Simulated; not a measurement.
# GeS2: further runs on the relaxed cell, part 2 of 2

Aim: for GeS2, relax it again with other functionals.

DFT PBE, scalar-relativistic, plane waves, PAW. Steps at another level of theory say so in their titles or inputs.

## Step 3: The cell under PBE+D3(BJ)

Contents of input.yaml:

```yaml
crystal:
  lattice:
    - [-2.8963446075, 2.8963446075, 4.5545655771]
    - [2.8963446075, -2.8963446075, 4.5545655771]
    - [2.8963446075, 2.8963446075, -4.5545655771]
  atoms:
    - { symbol: Ge, position: [0.0, 0.0, 0.0] }
    - { symbol: Ge, position: [0.75, 0.25, 0.5] }
    - { symbol: S, position: [0.375, 0.3488863062, 0.4738863062] }
    - { symbol: S, position: [0.6511136938, 0.125, 0.0261136938] }
    - { symbol: S, position: [0.875, 0.9011136938, 0.5261136938] }
    - { symbol: S, position: [0.0988863062, 0.625, 0.9738863062] }
basis:
  ecutwfc: 420
kpoints:
  mp_grid: { grid: [6, 6, 6] }
hamiltonian:
  xc: pbe
  dispersion: d3bj
scf:
  occupations: { method: gaussian, width: 0.02 }
output:
  forces: true
  stress: true
  eigenvalues: true
relax:
  adjacent_minimum: "off"
  f_tol: 0.005
  max_steps: 50
  cell: { stress_tol: 0.05 }
```

Launch:

```sh
$ dft run input.yaml --threads 1 --pin off --max-ram 2560MiB --backend cpu --events-out ev --progress --plain --runs-dir out
```

Output:

```text
Warning: RAYON_NUM_THREADS=1 ignored (pool sized by the plan → 1); use --threads N
Engine: dft, aarch64-unknown-linux-gnu
Pseudopotentials: kind: paw
Pseudopotential: Ge, paw, valence charge 14, recommended cutoff 420 eV (normal), Ge.paw
Pseudopotential: S, paw, valence charge 6, recommended cutoff 420 eV (normal), S.paw
Functional definition: PBE
  parameter kappa = 0.804
  parameter beta = 0.06672455060314922
  exchange = pbe_x(kappa = kappa, mu = beta*pi^2/3)
  correlation = pbe_c(beta = beta)
Crystal: 6 atoms, lattice volume = 152.830 Å³
Basis set: ecut = 420 eV, 2975 PW (Γ), exchange–correlation on 90×90×90 points (8 copies of the dense FFT grid, shifted against one another)
Bands: 32, of which v1, the nominal top of the filled ones, is band 26 counted from 1 (25 counted from 0)
Symmetry: 8 space group operations
Space group: I-42d (ITA 122), of the structure as read, at distance tolerance 5.3e-5 Å
k-points: 30 of 216 (time reversal used)
Non-local potential: Ge, projectors of the file, l = 0: 2, l = 1: 2, l = 2: 3, l = 3: 1
Non-local potential: S, projectors of the file, l = 0: 2, l = 1: 2, l = 2: 2
PAW form: soft (Blöchl's): semilocal exchange-correlation on the pseudo side does not see the compensation charge
PAW one-centre angular grid: Ge, 590 points (default); XC on 64 Gauss nodes
PAW one-centre angular grid: S, 110 points (default); XC on 64 Gauss nodes
Initial density: superposition of atomic densities (neutral atoms: chi_scale 0, normalization atom), corrected by the library's trained network
Initial wavefunctions: pseudopotential atomic-orbital guess
Functional: x = pbe(κ = 0.804, μ = 0.2195149727645171), c = pbe(β = 0.06672455060314922)
SCF iter   1: F=—  HF=-12201.549181 eV  |F-HF|=—  |Δ(HF+E_count)|=         —  Δρ=1.08e-3  dr2=1.29e-3  ethr=1.77e-3  ⟨swp⟩=7.0  Hψ=4391  notcnv=0
preconditioner: auto → Resta (q_TF=auto, 2.280 Å⁻¹)  ε∞=4.3  [insulator: Δε(μ)=2.530 eV  Ē_g=9.406 eV  σ=0.020 eV  W_gap=1.00  n_scr=26 (ndim 8)  ℏωp=17.0 eV  f_vac=0.077  D(μ)=0.00/eV (n_scr^D=0)  ε∞_Penn≈4.3]
SCF iter   2: F=—  HF=-12201.547730 eV  |F-HF|=—  |Δ(HF+E_count)|=   1.45e-3  Δρ=7.18e-4  dr2=4.64e-4  ethr=2.48e-6  ⟨swp⟩=2.0  Hψ=2047  notcnv=0  defer=8
SCF iter   3: F=—  HF=-12201.547839 eV  |F-HF|=—  |Δ(HF+E_count)|=   1.08e-4  Δρ=3.05e-4  dr2=9.92e-5  ethr=8.93e-7  ⟨swp⟩=3.0  Hψ=1693  notcnv=0  defer=8
SCF iter   4: F=—  HF=-12201.548053 eV  |F-HF|=—  |Δ(HF+E_count)|=   2.15e-4  Δρ=1.03e-4  dr2=1.04e-5  ethr=1.91e-7  ⟨swp⟩=3.0  Hψ=1693  notcnv=0  defer=8
SCF iter   5: F=—  HF=-12201.548055 eV  |F-HF|=—  |Δ(HF+E_count)|=   1.65e-6  Δρ=2.36e-5  dr2=1.05e-6  ethr=2.00e-8  ⟨swp⟩=2.0  Hψ=1693  notcnv=0  defer=8
SCF iter   6: F=-12201.548056 eV  HF=-12201.548056 eV  |F-HF|=8.54e-8  |Δ(HF+E_count)|=   1.10e-6  Δρ=7.08e-6  dr2=8.21e-8  ethr=1.92e-10  ⟨swp⟩=6.3  Hψ=4408  notcnv=0
SCF 1 converged in 6 iterations: F = -12201.548056 eV  dr2 = 8.21e-8
relax step   1: F+E_penalty+E_count = -12201.54805632 eV  Δ(F+E_penalty+E_count) = +0.000e0 eV  max|allowed force component| = 1.851e-2 eV/Å  Δτ_max = 0.0000 Å  P = -1.660 GPa  Ω = 152.830 Å³  (6 SCF iters, dr2 threshold 1.00e-7 eV, accepted)
Crystal: 6 atoms, lattice volume = 140.630 Å³
Basis set: ecut = 420 eV, 2695 PW (Γ), exchange–correlation on 90×90×90 points (8 copies of the dense FFT grid, shifted against one another)
Initial density: handed on by an earlier stage of this run
Initial wavefunctions: those handed on with the density
iter 1 solved again at ethr=6.11e-5 eV; its pass at ethr=3.10e-3 eV (dr2=3.18e-2 eV) is discarded
SCF iter   1: F=—  HF=-12201.627620 eV  |F-HF|=—  |Δ(HF+E_count)|=         —  Δρ=5.86e-3  dr2=3.16e-2  ethr=6.11e-5  ⟨swp⟩=2.0  Hψ=5152  notcnv=0
preconditioner: auto → Resta (q_TF=auto, 2.311 Å⁻¹)  ε∞=4.5  [insulator: Δε(μ)=2.326 eV  Ē_g=9.514 eV  σ=0.020 eV  W_gap=1.00  n_scr=26 (ndim 8)  ℏωp=17.7 eV  f_vac=0.010  D(μ)=0.00/eV (n_scr^D=0)  ε∞_Penn≈4.5]
SCF iter   2: F=—  HF=-12201.623403 eV  |F-HF|=—  |Δ(HF+E_count)|=   4.22e-3  Δρ=3.31e-3  dr2=1.06e-2  ethr=6.09e-5  ⟨swp⟩=2.0  Hψ=1017  notcnv=0
SCF iter   3: F=—  HF=-12201.622484 eV  |F-HF|=—  |Δ(HF+E_count)|=   9.20e-4  Δρ=4.67e-4  dr2=3.03e-4  ethr=2.04e-5  ⟨swp⟩=3.0  Hψ=1920  notcnv=0
SCF iter   4: F=—  HF=-12201.622439 eV  |F-HF|=—  |Δ(HF+E_count)|=   4.49e-5  Δρ=2.46e-4  dr2=7.32e-5  ethr=5.83e-7  ⟨swp⟩=2.0  Hψ=1609  notcnv=0
SCF iter   5: F=—  HF=-12201.622537 eV  |F-HF|=—  |Δ(HF+E_count)|=   9.83e-5  Δρ=4.48e-5  dr2=3.71e-6  ethr=1.41e-7  ⟨swp⟩=2.0  Hψ=1372  notcnv=0
SCF iter   6: F=-12201.622545 eV  HF=-12201.622545 eV  |F-HF|=3.51e-7  |Δ(HF+E_count)|=   7.90e-6  Δρ=9.84e-6  dr2=1.34e-7  ethr=1.15e-9  ⟨swp⟩=6.9  Hψ=3899  notcnv=0
SCF 2 converged in 6 iterations: F = -12201.622545 eV  dr2 = 1.34e-7
relax step   2: F+E_penalty+E_count = -12201.62254546 eV  Δ(F+E_penalty+E_count) = -7.449e-2 eV  max|allowed force component| = 6.285e-2 eV/Å  Δτ_max = 0.0933 Å  P = -0.318 GPa  Ω = 140.630 Å³  energy of the carried Pulay correction = +1.116e-3 eV  (6 SCF iters, dr2 threshold 6.00e-7 eV, accepted)
Crystal: 6 atoms, lattice volume = 139.832 Å³
Basis set: ecut = 420 eV, 2711 PW (Γ), exchange–correlation on 90×90×90 points (8 copies of the dense FFT grid, shifted against one another)
iter 1 solved again at ethr=1.26e-6 eV; its pass at ethr=3.10e-3 eV (dr2=6.54e-4 eV) is discarded
SCF iter   1: F=—  HF=-12201.627281 eV  |F-HF|=—  |Δ(HF+E_count)|=         —  Δρ=7.51e-4  dr2=6.53e-4  ethr=1.26e-6  ⟨swp⟩=2.9  Hψ=5915  notcnv=0
preconditioner: auto → Resta (q_TF=auto, 2.314 Å⁻¹)  ε∞=4.5  [insulator: Δε(μ)=2.331 eV  Ē_g=9.542 eV  σ=0.020 eV  W_gap=1.00  n_scr=26 (ndim 8)  ℏωp=17.8 eV  f_vac=0.015  D(μ)=0.00/eV (n_scr^D=0)  ε∞_Penn≈4.5]
SCF iter   2: F=—  HF=-12201.627198 eV  |F-HF|=—  |Δ(HF+E_count)|=   8.28e-5  Δρ=4.10e-4  dr2=2.09e-4  ethr=1.26e-6  ⟨swp⟩=1.0  Hψ=960  notcnv=0
SCF iter   3: F=—  HF=-12201.627251 eV  |F-HF|=—  |Δ(HF+E_count)|=   5.26e-5  Δρ=6.24e-5  dr2=6.45e-6  ethr=4.02e-7  ⟨swp⟩=2.7  Hψ=1451  notcnv=0
SCF iter   4: F=—  HF=-12201.627256 eV  |F-HF|=—  |Δ(HF+E_count)|=   5.16e-6  Δρ=2.16e-5  dr2=7.17e-7  ethr=1.24e-8  ⟨swp⟩=2.8  Hψ=1644  notcnv=0
SCF iter   5: F=-12201.627257 eV  HF=-12201.627257 eV  |F-HF|=2.34e-7  |Δ(HF+E_count)|=   1.24e-6  Δρ=1.01e-5  dr2=1.08e-7  ethr=1.15e-9  ⟨swp⟩=5.0  Hψ=3764  notcnv=0
SCF 3 converged in 5 iterations: F = -12201.627257 eV  dr2 = 1.08e-7
relax step   3: F+E_penalty+E_count = -12201.62725670 eV  Δ(F+E_penalty+E_count) = -4.711e-3 eV  max|allowed force component| = 3.929e-4 eV/Å  Δτ_max = 0.0045 Å  P = +0.041 GPa  Ω = 139.832 Å³  energy of the carried Pulay correction = +1.192e-3 eV  (5 SCF iters, dr2 threshold 6.00e-7 eV, accepted)
Crystal: 6 atoms, lattice volume = 138.664 Å³
Basis set: ecut = 420 eV, 2671 PW (Γ), exchange–correlation on 90×90×90 points (8 copies of the dense FFT grid, shifted against one another)
iter 1 solved again at ethr=6.99e-6 eV; its pass at ethr=3.10e-3 eV (dr2=3.63e-3 eV) is discarded
SCF iter   1: F=—  HF=-12201.634179 eV  |F-HF|=—  |Δ(HF+E_count)|=         —  Δρ=2.04e-3  dr2=4.14e-3  ethr=6.99e-6  ⟨swp⟩=2.0  Hψ=5550  notcnv=0
preconditioner: auto → Resta (q_TF=auto, 2.317 Å⁻¹)  ε∞=4.5  [insulator: Δε(μ)=2.310 eV  Ē_g=9.570 eV  σ=0.020 eV  W_gap=1.00  n_scr=26 (ndim 8)  ℏωp=17.8 eV  f_vac=0.010  D(μ)=0.00/eV (n_scr^D=0)  ε∞_Penn≈4.5]
SCF iter   2: F=—  HF=-12201.633844 eV  |F-HF|=—  |Δ(HF+E_count)|=   3.35e-4  Δρ=1.12e-3  dr2=1.29e-3  ethr=6.99e-6  ⟨swp⟩=1.0  Hψ=960  notcnv=0
SCF iter   3: F=—  HF=-12201.633883 eV  |F-HF|=—  |Δ(HF+E_count)|=   3.87e-5  Δρ=1.70e-4  dr2=4.72e-5  ethr=2.49e-6  ⟨swp⟩=2.4  Hψ=1442  notcnv=0
SCF iter   4: F=—  HF=-12201.633961 eV  |F-HF|=—  |Δ(HF+E_count)|=   7.79e-5  Δρ=7.34e-5  dr2=7.04e-6  ethr=9.07e-8  ⟨swp⟩=2.0  Hψ=1740  notcnv=0
SCF iter   5: F=—  HF=-12201.633965 eV  |F-HF|=—  |Δ(HF+E_count)|=   4.60e-6  Δρ=2.96e-5  dr2=1.05e-6  ethr=1.35e-8  ⟨swp⟩=2.0  Hψ=1730  notcnv=0
SCF iter   6: F=-12201.633967 eV  HF=-12201.633967 eV  |F-HF|=2.09e-7  |Δ(HF+E_count)|=   1.65e-6  Δρ=7.72e-6  dr2=8.25e-8  ethr=6.50e-10  ⟨swp⟩=5.6  Hψ=3784  notcnv=0
SCF 4 converged in 6 iterations: F = -12201.633967 eV  dr2 = 8.25e-8
relax step   4: F+E_penalty+E_count = -12201.63396719 eV  Δ(F+E_penalty+E_count) = -6.710e-3 eV  max|allowed force component| = 5.120e-2 eV/Å  Δτ_max = 0.0175 Å  P = +0.290 GPa  Ω = 138.664 Å³  energy of the carried Pulay correction = +1.304e-3 eV  (6 SCF iters, dr2 threshold 3.38e-7 eV, accepted)
Crystal: 6 atoms, lattice volume = 138.542 Å³
Basis set: ecut = 420 eV, 2679 PW (Γ), exchange–correlation on 90×90×90 points (8 copies of the dense FFT grid, shifted against one another)
iter 1 solved again at ethr=1.50e-6 eV; its pass at ethr=3.10e-3 eV (dr2=7.77e-4 eV) is discarded
SCF iter   1: F=—  HF=-12201.635757 eV  |F-HF|=—  |Δ(HF+E_count)|=         —  Δρ=9.26e-4  dr2=7.81e-4  ethr=1.50e-6  ⟨swp⟩=2.3  Hψ=5601  notcnv=0
preconditioner: auto → Resta (q_TF=auto, 2.317 Å⁻¹)  ε∞=4.5  [insulator: Δε(μ)=2.268 eV  Ē_g=9.543 eV  σ=0.020 eV  W_gap=1.00  n_scr=26 (ndim 8)  ℏωp=17.8 eV  f_vac=0.011  D(μ)=0.00/eV (n_scr^D=0)  ε∞_Penn≈4.5]
SCF iter   2: F=—  HF=-12201.635716 eV  |F-HF|=—  |Δ(HF+E_count)|=   4.12e-5  Δρ=5.13e-4  dr2=2.39e-4  ethr=1.50e-6  ⟨swp⟩=1.0  Hψ=960  notcnv=0
SCF iter   3: F=—  HF=-12201.635785 eV  |F-HF|=—  |Δ(HF+E_count)|=   6.93e-5  Δρ=8.09e-5  dr2=8.03e-6  ethr=4.59e-7  ⟨swp⟩=2.8  Hψ=1716  notcnv=0
SCF iter   4: F=—  HF=-12201.635785 eV  |F-HF|=—  |Δ(HF+E_count)|=   3.82e-7  Δρ=3.47e-5  dr2=1.58e-6  ethr=1.54e-8  ⟨swp⟩=2.0  Hψ=1665  notcnv=0
SCF iter   5: F=-12201.635786 eV  HF=-12201.635786 eV  |F-HF|=2.85e-7  |Δ(HF+E_count)|=   1.43e-6  Δρ=1.11e-5  dr2=1.96e-7  ethr=5.95e-10  ⟨swp⟩=2.3  Hψ=3616  notcnv=0
SCF 5 converged in 5 iterations: F = -12201.635786 eV  dr2 = 1.96e-7
relax step   5: F+E_penalty+E_count = -12201.63578649 eV  Δ(F+E_penalty+E_count) = -1.819e-3 eV  max|allowed force component| = 2.876e-3 eV/Å  Δτ_max = 0.0121 Å  P = -0.018 GPa  Ω = 138.542 Å³  energy of the carried Pulay correction = +1.316e-3 eV  (5 SCF iters, dr2 threshold 3.09e-7 eV, accepted)
Crystal: 6 atoms, lattice volume = 138.171 Å³
iter 1 solved again at ethr=4.19e-7 eV; its pass at ethr=3.10e-3 eV (dr2=2.18e-4 eV) is discarded
SCF iter   1: F=—  HF=-12201.636016 eV  |F-HF|=—  |Δ(HF+E_count)|=         —  Δρ=5.83e-4  dr2=3.17e-4  ethr=4.19e-7  ⟨swp⟩=3.0  Hψ=5316  notcnv=0
preconditioner: auto → Resta (q_TF=auto, 2.318 Å⁻¹)  ε∞=4.5  [insulator: Δε(μ)=2.256 eV  Ē_g=9.545 eV  σ=0.020 eV  W_gap=1.00  n_scr=26 (ndim 8)  ℏωp=17.9 eV  f_vac=0.011  D(μ)=0.00/eV (n_scr^D=0)  ε∞_Penn≈4.5]
SCF iter   2: F=—  HF=-12201.636000 eV  |F-HF|=—  |Δ(HF+E_count)|=   1.66e-5  Δρ=3.23e-4  dr2=1.03e-4  ethr=4.19e-7  ⟨swp⟩=1.0  Hψ=960  notcnv=0
SCF iter   3: F=—  HF=-12201.636008 eV  |F-HF|=—  |Δ(HF+E_count)|=   8.24e-6  Δρ=4.27e-5  dr2=2.67e-6  ethr=1.98e-7  ⟨swp⟩=2.6  Hψ=1426  notcnv=0
SCF iter   4: F=—  HF=-12201.636061 eV  |F-HF|=—  |Δ(HF+E_count)|=   5.26e-5  Δρ=1.62e-5  dr2=3.78e-7  ethr=5.14e-9  ⟨swp⟩=2.0  Hψ=1740  notcnv=0
SCF iter   5: F=—  HF=-12201.636061 eV  |F-HF|=—  |Δ(HF+E_count)|=   4.12e-7  Δρ=7.15e-6  dr2=5.06e-8  ethr=7.27e-10  ⟨swp⟩=2.0  Hψ=1740  notcnv=0
SCF iter   6: F=—  HF=-12201.636061 eV  |F-HF|=—  |Δ(HF+E_count)|=  8.55e-10  Δρ=2.26e-6  dr2=5.98e-9  ethr=9.73e-11  ⟨swp⟩=2.0  Hψ=1736  notcnv=0
SCF iter   7: F=—  HF=-12201.636061 eV  |F-HF|=—  |Δ(HF+E_count)|=   1.62e-8  Δρ=2.90e-7  dr2=1.24e-10  ethr=1.15e-11  ⟨swp⟩=2.0  Hψ=1440  notcnv=0
SCF iter   8: F=-12201.636061 eV  HF=-12201.636061 eV  |F-HF|=1.09e-11  |Δ(HF+E_count)|=  2.58e-10  Δρ=7.29e-8  dr2=5.84e-12  ethr=1.00e-12  ⟨swp⟩=4.2  Hψ=3224  notcnv=0
SCF 6 converged in 8 iterations: F = -12201.636061 eV  dr2 = 5.84e-12
relax step   6: F+E_penalty+E_count = -12201.63606109 eV  Δ(F+E_penalty+E_count) = -2.746e-4 eV  max|allowed force component| = 1.783e-4 eV/Å  Δτ_max = 0.0062 Å  P = -0.000 GPa  Ω = 138.171 Å³  energy of the carried Pulay correction = +1.352e-3 eV  (8 SCF iters, accepted)
Initial wavefunctions: pseudopotential atomic-orbital guess (no wavefunctions were taken with the density)
iter 1 solved again at ethr=2.00e-7 eV; its pass at ethr=3.10e-3 eV (dr2=1.04e-4 eV) is discarded
SCF iter   1: F=—  HF=-12201.633716 eV  |F-HF|=—  |Δ(HF+E_count)|=         —  Δρ=1.73e-4  dr2=1.40e-6  ethr=2.00e-7  ⟨swp⟩=4.0  Hψ=7370  notcnv=0
preconditioner: auto → Resta (q_TF=auto, 2.318 Å⁻¹)  ε∞=4.5  [insulator: Δε(μ)=2.258 eV  Ē_g=9.544 eV  σ=0.020 eV  W_gap=1.00  n_scr=26 (ndim 8)  ℏωp=17.9 eV  f_vac=0.011  D(μ)=0.00/eV (n_scr^D=0)  ε∞_Penn≈4.5]
SCF iter   2: F=—  HF=-12201.634535 eV  |F-HF|=—  |Δ(HF+E_count)|=   8.19e-4  Δρ=9.21e-5  dr2=1.03e-6  ethr=2.70e-9  ⟨swp⟩=2.0  Hψ=1717  notcnv=0
SCF iter   3: F=—  HF=-12201.634769 eV  |F-HF|=—  |Δ(HF+E_count)|=   2.34e-4  Δρ=2.71e-5  dr2=8.95e-8  ethr=1.99e-9  ⟨swp⟩=3.0  Hψ=1857  notcnv=0
SCF iter   4: F=—  HF=-12201.634790 eV  |F-HF|=—  |Δ(HF+E_count)|=   2.14e-5  Δρ=2.37e-6  dr2=1.97e-9  ethr=1.72e-10  ⟨swp⟩=2.0  Hψ=1646  notcnv=0
SCF iter   5: F=—  HF=-12201.634790 eV  |F-HF|=—  |Δ(HF+E_count)|=   1.06e-7  Δρ=5.33e-7  dr2=1.63e-10  ethr=3.79e-12  ⟨swp⟩=2.0  Hψ=1356  notcnv=0
SCF iter   6: F=-12201.634790 eV  HF=-12201.634790 eV  |F-HF|=1.96e-10  |Δ(HF+E_count)|=   3.54e-9  Δρ=9.81e-8  dr2=5.01e-12  ethr=1.00e-12  ⟨swp⟩=4.0  Hψ=3420  notcnv=0
SCF 7 converged in 6 iterations: F = -12201.634790 eV  dr2 = 5.01e-12
relax step   7: F+E_penalty+E_count = -12201.63479009 eV  Δ(F+E_penalty+E_count) = +1.271e-3 eV  max|allowed force component| = 3.467e-5 eV/Å  Δτ_max = 0.0000 Å  P = +0.000 GPa  Ω = 138.171 Å³  stress off target by 2.57e-3 GPa  SCF on the basis re-selected at this cell (its energy is not comparable with the rows above)  (6 SCF iters)
basis re-selected at this cell: Δ(F+E_penalty+E_count) = +1.271e-3 eV, ΔP = +0.000 GPa vs the last step (what re-selecting the basis moved, of the pressure what is left beyond the Pulay correction that the steps carried, after the strain that the cell walked since its last selection, with what the two solves' SCF thresholds leave and, on support functions, any second-order correction that the steps lacked; it is no measure of the basis error at this ecutwfc). This SCF's stress stands 2.57e-3 GPa from its target on what of the cell is left free (relax.cell.stress_tol is 5.00e-2 GPa) and its largest allowed force component is 3.47e-5 eV/Å (relax.f_tol is 5.00e-3 eV/Å): within both
SCF converged after 6 iterations
Free energy (F): -12201.634790 eV
Harris-Foulkes:  -12201.634790 eV  (|F-HF|=1.96e-10)
Internal energy: -12201.634790 eV  (E = F + TS)
E sigma→0 (E₀):  -12201.634790 eV
Fermi energy:    5.796217 eV
--- Per-component energies (eV) ---
  E_band       = -418.879164
  E_kinetic    = 646.567203
  E_local      = -6441.403493  (includes V_loc(G=0)·N_el)
  E_nonlocal   = 956.732012
  E_hartree    = 2773.714366
  E_xc         = -537.122787
  E_vxc        = -475.721297  (∫ρ·V_xc dr)
  E_paw        = -6445.161128  (= ΣΔE_a)
  E_vpaw       = -652.482946  (= ΣTr[D̂ρ^β])
  E_aug_tail   = 0.000668  (compensation charges beyond the density's cutoff)
  E_ewald      = -3153.345560
  E_disp       = -1.616071  (pairwise vdW)
  E_smearing   = -0.000000  (= −TS)
  E_closure    = -0.000000  (closes the sum)
  Σ components = -12201.634790   (vs F -12201.634790, Δ=0.00e0)
--- Forces (eV/Å), atoms counted from 1 ---
  atom   1  Ge     0.00000000     0.00000000     0.00000000
  atom   2  Ge     0.00000000     0.00000000     0.00000000
  atom   3  S     -0.00003467     0.00000000     0.00000000
  atom   4  S     -0.00000000     0.00003467    -0.00000000
  atom   5  S      0.00003467     0.00000000    -0.00000000
  atom   6  S     -0.00000000    -0.00003467    -0.00000000
  max |Σ_I F_I| component: 1.56e-17 eV/Å
--- Stress (GPa, compression-positive) ---
       -0.001090      -0.000000       0.000000
       -0.000000      -0.001090      -0.000000
        0.000000      -0.000000       0.002572
  P = ⅓ Tr σ = 0.0001 GPa (0.001 kbar)
--- Band table (eV; the first three rows and the last of 30) ---
  k-point 0: bands = ["-19.8554", "-19.8450", "-19.8450", "-19.8374", "-19.8228", "-19.8228", "-19.7970", "-19.7955", "-19.7879", "-19.7876", "-9.6024", "-7.1450", "-7.1450", "-6.7606", "-4.2977", "-0.7145", "0.1183", "0.1183", "0.8630", "1.3019", "2.6543", "2.9044", "2.9044", "4.3858", "4.3858", "4.6675", "7.1800", "7.6042", "7.6209", "9.7711", "9.7711", "10.3568"]
  k-point 1: bands = ["-19.8550", "-19.8457", "-19.8433", "-19.8369", "-19.8243", "-19.8241", "-19.7958", "-19.7950", "-19.7882", "-19.7881", "-9.4540", "-7.3895", "-7.2104", "-6.8276", "-4.0321", "-1.2094", "0.1653", "0.5896", "1.1690", "1.2192", "2.8392", "2.9487", "2.9749", "3.8325", "4.3279", "4.3555", "7.5852", "7.6592", "8.3370", "9.6023", "9.8971", "10.5326"]
  k-point 2: bands = ["-19.8534", "-19.8479", "-19.8391", "-19.8352", "-19.8277", "-19.8276", "-19.7935", "-19.7932", "-19.7896", "-19.7891", "-9.0439", "-7.8977", "-7.3033", "-7.0388", "-3.4454", "-1.9716", "0.4729", "1.0030", "1.0175", "1.7963", "2.3914", "3.0695", "3.4999", "3.7552", "4.1495", "4.3373", "7.5138", "7.5739", "8.9352", "9.6157", "9.9912", "10.3360"]
  k-point 29: bands = ["-19.8480", "-19.8480", "-19.8463", "-19.8463", "-19.8194", "-19.8194", "-19.7959", "-19.7959", "-19.7883", "-19.7883", "-8.5654", "-8.5654", "-7.2223", "-7.2223", "-2.4788", "-2.4788", "0.8844", "0.8844", "2.2249", "2.2249", "2.6919", "2.6919", "2.8661", "2.8661", "4.2116", "4.2116", "6.9250", "6.9250", "7.9419", "7.9419", "9.7428", "9.7428"]
--- Relaxed structure (6 steps of the walk, 6 accepted, 1 SCFs on fresh bases) ---
  F+E_penalty+E_count = -12201.63479009 eV   max|allowed force component| = 3.467e-5 eV/Å   (the final SCF, on the basis selected at the relaxed cell)
  cell:  # Å, volume = 138.1708 Å³
    - [-2.7279965814912135, 2.7279965814912135, 4.641609956179862]
    - [2.7279965814912135, -2.7279965814912135, 4.641609956179862]
    - [2.7279965814912135, 2.7279965814912135, -4.641609956179862]
  atoms:
    - { symbol: Ge, position: [2.6360695583692066e-34, 3.9929030348225585e-19, 3.992903034822562e-19] }
    - { symbol: Ge, position: [0.7500000000000001, 0.24999999999999997, 0.5000000000000001] }
    - { symbol: S, position: [0.375, 0.3719349863354313, 0.4969349863354313] }
    - { symbol: S, position: [0.6280650136645687, 0.12499999999999997, 0.003065013664568711] }
    - { symbol: S, position: [0.8749999999999999, 0.8780650136645686, 0.5030650136645687] }
    - { symbol: S, position: [0.12193498633543132, 0.625, 0.9969349863354313] }
```

Wall time 94 s (1 thread of Arm Neoverse V1, shared host); peak memory 0.43 GiB.

Step by step:

| step | energy from step 1 (eV/cell) | largest force component (eV/Å) | pressure (GPa) | volume (Å³) |
| --- | --- | --- | --- | --- |
| 1 | 0.0000 | 0.0185 | -1.66 | 152.83 |
| 2 | -0.0745 | 0.0629 | -0.32 | 140.63 |
| 3 | -0.0792 | 0.0004 | 0.04 | 139.83 |
| 4 | -0.0859 | 0.0512 | 0.29 | 138.66 |
| 5 | -0.0877 | 0.0029 | -0.02 | 138.54 |
| 6 | -0.0880 | 0.0002 | 0.00 | 138.17 |
| 7 | -0.0867 | 0.0000 | 0.00 | 138.17 |

Step 1 is the start. Step 7 repeats the geometry before it on a plane-wave basis chosen anew for that cell, so its energy need not be comparable with the rows above.

Lengths and angles in the start's conventional setting:

|  | before | after | change |
| --- | --- | --- | --- |
| a (Å) | 5.793 | 5.456 | -5.8 % |
| b (Å) | 5.793 | 5.456 | -5.8 % |
| c (Å) | 9.109 | 9.283 | +1.9 % |
| volume (Å³/atom) | 25.47 | 23.03 | -9.6 % |
| shortest distance (Å) | 2.253 | 2.241 | -0.5 % |
| space group (0.01 Å) | I-42d | I-42d | same |

Forces and stress were held to the start's 8 operations: a distortion of lower symmetry was not tested.

## Step 4: Relaxed cells side by side

Lengths are those of the vectors of the cell that was run.

| functional | a (Å) | b (Å) | c (Å) | volume (Å³/atom) | against the listed cell | gap on the mesh (eV) |
| --- | --- | --- | --- | --- | --- | --- |
| PBE | 6.125 | 6.125 | 6.125 | 25.47 | +11.3 % | 2.53 |
| PBEsol | 5.992 | 5.992 | 5.992 | 23.47 | +2.6 % | 2.37 |
| PBE+D3(BJ) | 6.036 | 6.036 | 6.036 | 23.03 | +0.6 % | 2.26 |

## Step 5: Conclusions

What follows sums up all 2 parts.

The volumes rise in the order PBE+D3(BJ), PBEsol, PBE, over 10.6 %. PBE+D3(BJ) comes nearest to the reported cell (+0.6 %).
